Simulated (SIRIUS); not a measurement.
# ZnCdTeSe (R3m) in SIRIUS: equation of state, part 2 of 3

SIRIUS 7.12.0.

## Step 3: Equation of state, PBEsol, 28.64 Å³/atom (volume scaled by 0.96)

The input, sirius.json:

```json
{
  "control": {
    "processing_unit": "cpu",
    "std_evp_solver_name": "lapack",
    "gen_evp_solver_name": "lapack",
    "verbosity": 2,
    "print_forces": false,
    "ortho_rf": true,
    "use_second_variation": true,
    "rmt_max": 3.0,
    "num_bands_to_print": 24,
    "save_wf": true
  },
  "parameters": {
    "electronic_structure_method": "full_potential_lapwlo",
    "xc_functionals": ["XC_GGA_X_PBE_SOL", "XC_GGA_C_PBE_SOL"],
    "core_relativity": "dirac",
    "valence_relativity": "iora",
    "num_fv_states": 52,
    "smearing": "fermi_dirac",
    "smearing_width": 0.0018374661,
    "pw_cutoff": 20,
    "gk_cutoff": 3.56,
    "lmax_apw": 10,
    "lmax_rho": 8,
    "lmax_pot": 8,
    "num_mag_dims": 0,
    "auto_rmt": 0,
    "ngridk": [7, 7, 7],
    "shiftk": [0, 0, 0],
    "num_dft_iter": 80,
    "energy_tol": 1e-07,
    "density_tol": 1e-05,
    "use_symmetry": true
  },
  "settings": {"tol_ne": 1e-10},
  "iterative_solver": {"type": "exact"},
  "mixer": {"type": "anderson", "beta": 0.5, "max_history": 8},
  "unit_cell": {
    "lattice_vectors": [
      [4.0740460462, 2.3521515815, 13.445546554],
      [-4.0740460462, 2.3521515815, 13.445546554],
      [0.0, -4.7043031629, 13.445546554]
    ],
    "atom_types": ["Cd", "Se", "Te", "Zn"],
    "atom_files": {"Cd": "Cd.json", "Se": "Se.json", "Te": "Te.json", "Zn": "Zn.json"},
    "atoms": {
      "Cd": [[0.11829467, 0.11829467, 0.11829467]],
      "Se": [[0.994869, 0.994869, 0.994869]],
      "Te": [[0.50668633, 0.50668633, 0.50668633]],
      "Zn": [[0.63015, 0.63015, 0.63015]]
    }
  }
}
```

The input, Cd.json:

```json
{
  "name": "cadmium",
  "symbol": "Cd",
  "number": 48,
  "mass": 112.411,
  "rmin": 1e-06,
  "rmt": 2.5,
  "nrmt": 800,
  "rinf": 14.45,
  "core": "1s2s2p3s3p3d",
  "valence": [
    {"basis": [{"enu": -0.07, "dme": 0, "n": 0, "auto": 0}, {"enu": -0.07, "dme": 1, "n": 0, "auto": 0}]},
[... 18 lines left out ...]
      "l": 1,
      "basis": [{"enu": -2.2096, "dme": 0, "n": 4, "auto": 1}, {"enu": -2.2096, "dme": 1, "n": 4, "auto": 1}]
    },
    {
      "l": 1,
      "basis": [{"enu": -2.2096, "dme": 1, "n": 4, "auto": 1}, {"enu": 0.03, "dme": 0, "n": 0, "auto": 0}]
    },
    {"l": 1, "basis": [{"enu": 0.03, "dme": 0, "n": 0, "auto": 0}, {"enu": 2.974, "dme": 0, "n": 0, "auto": 0}]},
    {
      "l": 2,
      "basis": [{"enu": -0.0302, "dme": 0, "n": 0, "auto": 0}, {"enu": -0.0302, "dme": 1, "n": 0, "auto": 0}]
    },
    {
      "l": 2,
      "basis": [{"enu": -0.0302, "dme": 1, "n": 0, "auto": 0}, {"enu": -0.0302, "dme": 2, "n": 0, "auto": 0}]
    },
    {
      "l": 2,
      "basis": [{"enu": -0.0302, "dme": 0, "n": 0, "auto": 0}, {"enu": 2.4658, "dme": 0, "n": 0, "auto": 0}]
    },
    {"l": 3, "basis": [{"enu": 0.03, "dme": 0, "n": 0, "auto": 0}, {"enu": 0.03, "dme": 1, "n": 0, "auto": 0}]},
    {"l": 3, "basis": [{"enu": 0.03, "dme": 0, "n": 0, "auto": 0}, {"enu": 2.814, "dme": 0, "n": 0, "auto": 0}]}
  ],
  "free_atom": [... radial grid and density of the free atom, the start of the SCF ...]
}
```

The input, Se.json:

```json
{
  "name": "selenium",
  "symbol": "Se",
[... 28 lines left out ...]
    {
      "l": 1,
      "basis": [{"enu": -5.3306, "dme": 0, "n": 3, "auto": 1}, {"enu": -5.3306, "dme": 1, "n": 3, "auto": 1}]
    },
    {
      "l": 1,
      "basis": [{"enu": -5.3306, "dme": 1, "n": 3, "auto": 1}, {"enu": 0.03, "dme": 0, "n": 0, "auto": 0}]
    },
    {"l": 1, "basis": [{"enu": 0.03, "dme": 0, "n": 0, "auto": 0}, {"enu": 3.3336, "dme": 0, "n": 0, "auto": 0}]},
    {"l": 2, "basis": [{"enu": 0.03, "dme": 0, "n": 0, "auto": 0}, {"enu": 0.03, "dme": 1, "n": 0, "auto": 0}]},
    {
      "l": 2,
      "basis": [{"enu": -1.6895, "dme": 0, "n": 3, "auto": 1}, {"enu": -1.6895, "dme": 1, "n": 3, "auto": 1}]
    },
    {
      "l": 2,
      "basis": [{"enu": -1.6895, "dme": 1, "n": 3, "auto": 1}, {"enu": 0.03, "dme": 0, "n": 0, "auto": 0}]
    },
    {"l": 2, "basis": [{"enu": 0.03, "dme": 0, "n": 0, "auto": 0}, {"enu": 3.7646, "dme": 0, "n": 0, "auto": 0}]},
    {"l": 3, "basis": [{"enu": 0.03, "dme": 0, "n": 0, "auto": 0}, {"enu": 0.03, "dme": 1, "n": 0, "auto": 0}]},
    {"l": 3, "basis": [{"enu": 0.03, "dme": 0, "n": 0, "auto": 0}, {"enu": 3.1541, "dme": 0, "n": 0, "auto": 0}]}
  ],
  "free_atom": [... radial grid and density of the free atom, the start of the SCF ...]
}
```

The input, Te.json:

```json
{
  "name": "tellurium",
  "symbol": "Te",
  "number": 52,
  "mass": 127.6,
  "rmin": 1e-06,
  "rmt": 2.5,
  "nrmt": 800,
  "rinf": 14.28,
  "core": "1s2s2p3s3p3d",
  "valence": [
[... 27 lines left out ...]
    },
    {"l": 1, "basis": [{"enu": -3.936, "dme": 1, "n": 4, "auto": 1}, {"enu": 0.03, "dme": 0, "n": 0, "auto": 0}]},
    {"l": 1, "basis": [{"enu": 0.03, "dme": 0, "n": 0, "auto": 0}, {"enu": 2.974, "dme": 0, "n": 0, "auto": 0}]},
    {"l": 2, "basis": [{"enu": 0.03, "dme": 0, "n": 0, "auto": 0}, {"enu": 0.03, "dme": 1, "n": 0, "auto": 0}]},
    {
      "l": 2,
      "basis": [{"enu": -1.2802, "dme": 0, "n": 4, "auto": 1}, {"enu": -1.2802, "dme": 1, "n": 4, "auto": 1}]
    },
    {
      "l": 2,
      "basis": [{"enu": -1.2802, "dme": 1, "n": 4, "auto": 1}, {"enu": 0.03, "dme": 0, "n": 0, "auto": 0}]
    },
    {"l": 2, "basis": [{"enu": 0.03, "dme": 0, "n": 0, "auto": 0}, {"enu": 3.358, "dme": 0, "n": 0, "auto": 0}]},
    {"l": 3, "basis": [{"enu": 0.03, "dme": 0, "n": 0, "auto": 0}, {"enu": 0.03, "dme": 1, "n": 0, "auto": 0}]},
    {"l": 3, "basis": [{"enu": 0.03, "dme": 0, "n": 0, "auto": 0}, {"enu": 2.814, "dme": 0, "n": 0, "auto": 0}]}
  ],
  "free_atom": [... radial grid and density of the free atom, the start of the SCF ...]
}
```

The input, Zn.json:

```json
{
  "name": "zinc",
  "symbol": "Zn",
  "number": 30,
  "mass": 65.38,
  "rmin": 1e-06,
  "rmt": 2.36,
  "nrmt": 800,
  "rinf": 14.28,
  "core": "1s2s2p",
  "valence": [
[... 17 lines left out ...]
    {"l": 1, "basis": [{"enu": 0.03, "dme": 0, "n": 0, "auto": 0}, {"enu": 0.03, "dme": 1, "n": 0, "auto": 0}]},
    {
      "l": 1,
      "basis": [{"enu": -2.7979, "dme": 0, "n": 3, "auto": 1}, {"enu": -2.7979, "dme": 1, "n": 3, "auto": 1}]
    },
    {
      "l": 1,
      "basis": [{"enu": -2.7979, "dme": 1, "n": 3, "auto": 1}, {"enu": 0.03, "dme": 0, "n": 0, "auto": 0}]
    },
    {"l": 1, "basis": [{"enu": 0.03, "dme": 0, "n": 0, "auto": 0}, {"enu": 3.3336, "dme": 0, "n": 0, "auto": 0}]},
    {"l": 2, "basis": [{"enu": 0.002, "dme": 0, "n": 0, "auto": 0}, {"enu": 0.002, "dme": 1, "n": 0, "auto": 0}]},
    {"l": 2, "basis": [{"enu": 0.002, "dme": 1, "n": 0, "auto": 0}, {"enu": 0.002, "dme": 2, "n": 0, "auto": 0}]},
    {
      "l": 2,
      "basis": [{"enu": 0.002, "dme": 0, "n": 0, "auto": 0}, {"enu": 2.8029, "dme": 0, "n": 0, "auto": 0}]
    },
    {"l": 3, "basis": [{"enu": 0.03, "dme": 0, "n": 0, "auto": 0}, {"enu": 0.03, "dme": 1, "n": 0, "auto": 0}]},
    {"l": 3, "basis": [{"enu": 0.03, "dme": 0, "n": 0, "auto": 0}, {"enu": 3.1541, "dme": 0, "n": 0, "auto": 0}]}
  ],
  "free_atom": [... radial grid and density of the free atom, the start of the SCF ...]
}
```

The input, sirius_start.json:

```json
{
  "control": {
    "processing_unit": "cpu",
    "std_evp_solver_name": "lapack",
    "gen_evp_solver_name": "lapack",
    "verbosity": 1,
    "print_forces": false,
    "ortho_rf": true,
    "use_second_variation": true,
    "rmt_max": 3.0,
    "num_bands_to_print": 24,
    "save_wf": false
  },
  "parameters": {
    "electronic_structure_method": "full_potential_lapwlo",
    "xc_functionals": ["XC_LDA_X", "XC_LDA_C_PW"],
    "core_relativity": "dirac",
    "valence_relativity": "iora",
    "num_fv_states": 52,
    "smearing": "fermi_dirac",
    "smearing_width": 0.0055123983,
    "pw_cutoff": 20,
    "gk_cutoff": 2.85,
    "lmax_apw": 10,
    "lmax_rho": 8,
    "lmax_pot": 8,
    "num_mag_dims": 0,
    "auto_rmt": 0,
    "ngridk": [3, 3, 3],
    "shiftk": [0, 0, 0],
    "num_dft_iter": 30,
    "energy_tol": 0.01,
    "density_tol": 0.05,
    "use_symmetry": true
  },
  "settings": {"tol_ne": 1e-10},
  "iterative_solver": {"type": "exact"},
  "mixer": {"type": "anderson", "beta": 0.5, "max_history": 8},
  "unit_cell": {
    "lattice_vectors": [
      [4.0740460462, 2.3521515815, 13.445546554],
      [-4.0740460462, 2.3521515815, 13.445546554],
      [0.0, -4.7043031629, 13.445546554]
    ],
    "atom_types": ["Cd", "Se", "Te", "Zn"],
    "atom_files": {"Cd": "Cd.json", "Se": "Se.json", "Te": "Te.json", "Zn": "Zn.json"},
    "atoms": {
      "Cd": [[0.11829467, 0.11829467, 0.11829467]],
      "Se": [[0.994869, 0.994869, 0.994869]],
      "Te": [[0.50668633, 0.50668633, 0.50668633]],
      "Zn": [[0.63015, 0.63015, 0.63015]]
    }
  }
}
```

Potentials or basis: all-electron FP-LAPW, apw+lo standard.

The run is started by

```bash
$ OMP_NUM_THREADS=2 sirius.scf --input=sirius_start.json --output=start.json
$ OMP_NUM_THREADS=2 sirius.scf --input=sirius.json --output=output.json --task=1
```

What it wrote:

```text
[info] SIRIUS version : 7.12.0
[info] number of MPI ranks           : 1
[info] MPI grid                      : 1 1
[info] maximum number of OMP threads : 2
[fft] FFT context for density and potential
[fft] =====================================
[fft]   plane wave cutoff                     : 20
[fft]   grid size                             : 96 96 96   total : 884736
[fft]   grid limits                           : -47 48   -47 48   -47 48
[fft]   number of G-vectors within the cutoff : 104311
[fft]   number of G-shells                    : 9470
[fft] FFT context for coarse grid
[fft] =====================================
[fft]   plane wave cutoff                     : 7.12
[fft]   grid size                             : 36 36 36   total : 46656
[fft]   grid limits                           : -17 18   -17 18   -17 18
[fft]   number of G-vectors within the cutoff : 4729
[fft]   number of G-shells                    : 497
[unit cell] lattice vectors
[unit cell]   a1 :       4.0740460462      2.3521515815     13.4455465540
[unit cell]   a2 :      -4.0740460462      2.3521515815     13.4455465540
[unit cell]   a3 :       0.0000000000     -4.7043031629     13.4455465540
[unit cell] reciprocal lattice vectors
[unit cell]   b1 :       0.7711235018      0.4452083613      0.1557686847
[unit cell]   b2 :      -0.7711235018      0.4452083613      0.1557686847
[unit cell]   b3 :       0.0000000000     -0.8904167227      0.1557686847
[unit cell] unit cell volume :       773.07379154 [a.u.^3]
[unit cell] 1/sqrt(omega)    :         0.03596578
[unit cell] MT volume        :       241.01675546 (31.18%)
[unit cell] IT volume        :       532.05703608 (68.82%)
[unit cell] number of atom types : 4
[unit cell] type id : 0 symbol : Cd mt_radius :   2.500000 num_atoms : 1
[... 590 lines left out ...]
[diagonalize] ik:   42   -5.707714   -5.295579   -5.295579   -5.295220   -4.500128   -3.874316   -3.873006   -3.873006   -3.632796   -2.822196   -2.821443   -2.821443   -2.203041   -2.203041   -2.202573   -1.636211   -1.636211   -1.635896   -1.635876   -1.635876   -1.208340   -1.207814   -1.207814   -1.206644
[diagonalize] ik:   43   -5.707714   -5.295579   -5.295579   -5.295220   -4.500128   -3.874316   -3.873006   -3.873006   -3.632796   -2.822196   -2.821444   -2.821443   -2.203043   -2.203042   -2.202573   -1.636214   -1.636211   -1.635899   -1.635877   -1.635875   -1.208343   -1.207817   -1.207812   -1.206653
[generate_core_charge_density] atom class : 0
[generate_core_charge_density]   n,l,k : 1 0 1  energy :        -973.45977684
[generate_core_charge_density]   n,l,k : 2 0 1  energy :        -144.28128083
[generate_core_charge_density]   n,l,k : 2 1 1  energy :        -134.32244255
[generate_core_charge_density]   n,l,k : 2 1 2  energy :        -127.25475298
[generate_core_charge_density]   n,l,k : 3 0 1  energy :         -26.67782836
[generate_core_charge_density]   n,l,k : 3 1 1  energy :         -22.68656556
[generate_core_charge_density]   n,l,k : 3 1 2  energy :         -21.42424310
[generate_core_charge_density]   n,l,k : 3 2 2  energy :         -14.35486139
[generate_core_charge_density]   n,l,k : 3 2 3  energy :         -14.09822134
[generate_core_charge_density] atom class : 1
[generate_core_charge_density]   n,l,k : 1 0 1  energy :        -458.75871528
[... 48 lines left out ...]
[find] valence_eval_sum               :    -145.17880896
[find] core_eval_sum                  :   -9785.43823619
[find] kinetic energy                 :   17357.17928397
[find] enuc                           :  -20158.66385430
[find] <rho|V^{XC}>                   :    -633.15128721
[find] <rho|E^{XC}>                   :    -481.93043041
[find] <mag|B^{XC}>                   :       0.00000000
[find] <rho|V^{H}>                    :  -26654.64504190
[find] smearing (-TS)                 :      -0.00003895
[find] SCF correction                 :       0.00008105
[find] Total energy                   :  -16610.73744065 (Ha),  -33221.47488130 (Ry)
[find] Free energy (E-TS)             :  -16610.73747960 (Ha),  -33221.47495920 (Ry)
[find] band gap (eV)                  :       0.00000000
[find] Efermi                         :       0.12514436
[find] iteration : 9, RMS (target) : 3.3497e-06 (1.0000e-05) , energy difference (target) : -9.0731e-09 (1.0000e-07)
[find] converged after 10 SCF iterations!
[find] Charges and magnetic moments
[find] --------------------------------------------------------------------------------
[find] atom      charge    core leakage
[find] --------------------------------------------------------------------------------
[find]    0   46.489377    1.210296e-09
[find]    1   32.357468    3.691661e-06
[find]    2   49.765040    1.335435e-11
[find]    3   28.736260    1.395147e-15
[find] total core leakage    : 3.69288502e-06
[find] interstitial charge   : 6.651845
[find] total charge          : 163.999990
[find] Energy
[find] --------------------------------------------------------------------------------
[find] valence_eval_sum               :    -145.17880896
[find] core_eval_sum                  :   -9785.43823619
[find] kinetic energy                 :   17357.17928397
[find] enuc                           :  -20158.66385430
[find] <rho|V^{XC}>                   :    -633.15128721
[find] <rho|E^{XC}>                   :    -481.93043041
[find] <mag|B^{XC}>                   :       0.00000000
[find] <rho|V^{H}>                    :  -26654.64504190
[find] smearing (-TS)                 :      -0.00003895
[find] SCF correction                 :       0.00008105
[find] Total energy                   :  -16610.73744065 (Ha),  -33221.47488130 (Ry)
[find] Free energy (E-TS)             :  -16610.73747960 (Ha),  -33221.47495920 (Ry)
[find] band gap (eV)                  :       0.00000000
[find] Efermi                         :       0.12514436
```

It took 7 min on 2 threads of Intel Xeon Platinum 8375C at 2.90GHz (Ice Lake), shared host; peak memory 1.3 GiB.

Results:

- Free energy: -452001.1934 eV
- Band gap on the k mesh: none (metal or under the smearing width)
- All electrons inside the program's atomic spheres: Te 49.77; Cd 46.49; Se 32.36; Zn 28.74 (radii Cd 2.5, Se 2.36, Te 2.5, Zn 2.36 bohr)

## Step 4: Equation of state, PBEsol, 29.24 Å³/atom (volume scaled by 0.98)

sirius.json: that of step 3 with these lines changed.

```diff
@@ -40,5 +40,5 @@
     "lattice_vectors": [
-      [4.0740460462, 2.3521515815, 13.445546554],
-      [-4.0740460462, 2.3521515815, 13.445546554],
-      [0.0, -4.7043031629, 13.445546554]
+      [4.1021438034, 2.3683738292, 13.5382773916],
+      [-4.1021438034, 2.3683738292, 13.5382773916],
+      [0.0, -4.7367476582, 13.5382773916]
     ],
```

Cd.json is that of step 3.

Se.json is that of step 3.

Te.json is that of step 3.

Zn.json is that of step 3.

sirius_start.json: that of step 3 with these lines changed.

```diff
@@ -40,5 +40,5 @@
     "lattice_vectors": [
-      [4.0740460462, 2.3521515815, 13.445546554],
-      [-4.0740460462, 2.3521515815, 13.445546554],
-      [0.0, -4.7043031629, 13.445546554]
+      [4.1021438034, 2.3683738292, 13.5382773916],
+      [-4.1021438034, 2.3683738292, 13.5382773916],
+      [0.0, -4.7367476582, 13.5382773916]
     ],
```

The run is started by

```bash
$ OMP_NUM_THREADS=2 sirius.scf --input=sirius_start.json --output=start.json
$ OMP_NUM_THREADS=2 sirius.scf --input=sirius.json --output=output.json --task=1
```

Run time: 7.3 min. Hardware: 2 threads of Intel Xeon Platinum 8375C at 2.90GHz (Ice Lake), shared host; peak memory 1.3 GiB.

It converged, with:

| Item | Value |
| --- | --- |
| Free energy | -452001.1716 eV |
| Band gap on the k mesh | none (metal or under the smearing width) |
| All electrons inside the program's atomic spheres | Te 49.75; Cd 46.47; Se 32.34; Zn 28.72 (radii Cd 2.5, Se 2.36, Te 2.5, Zn 2.36 bohr) |

(Continued in part 3 of 3.)
